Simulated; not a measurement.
The system is Au.

```
Au
1.0
     0.00000    2.03500    2.03500
     2.03500    0.00000    2.03500
     2.03500    2.03500    0.00000
Au
1
Cartesian
  0.0000 0.0000 0.0000
```

Base run:

* Program: an electronic-structure code
* Functional: PBEsol
* Potentials or basis: all-electron LAPW, inner shells corrected to Dirac's equation
* Cutoff: 249 eV (chosen from the basis error)
* Basis error allowed: 0.001 eV/atom
* k mesh: 11 × 11 × 11
* Occupations: fermi-dirac, width 0.05 eV
* Spin: no spin polarisation

Its results: pressure 1.8 GPa.

Problem. The run is repeated on the same cell with these changes: potentials or basis from all-electron LAPW, inner shells corrected to Dirac's equation to all-electron LAPW, non-relativistic. What comes out?

Solution. Pressure 28.7 GPa.

Caveats: the pressure on the cell as given is tens of GPa (some runs); relativity is left out, which matters for the heavier elements (some runs).

Run times: of two timed runs behind this (PBEsol band structure), the shorter took 9.1 s of wall time and the longer 9.8 s, on one thread of Arm Neoverse V1. The hosts were shared with other jobs. The program was a development build.
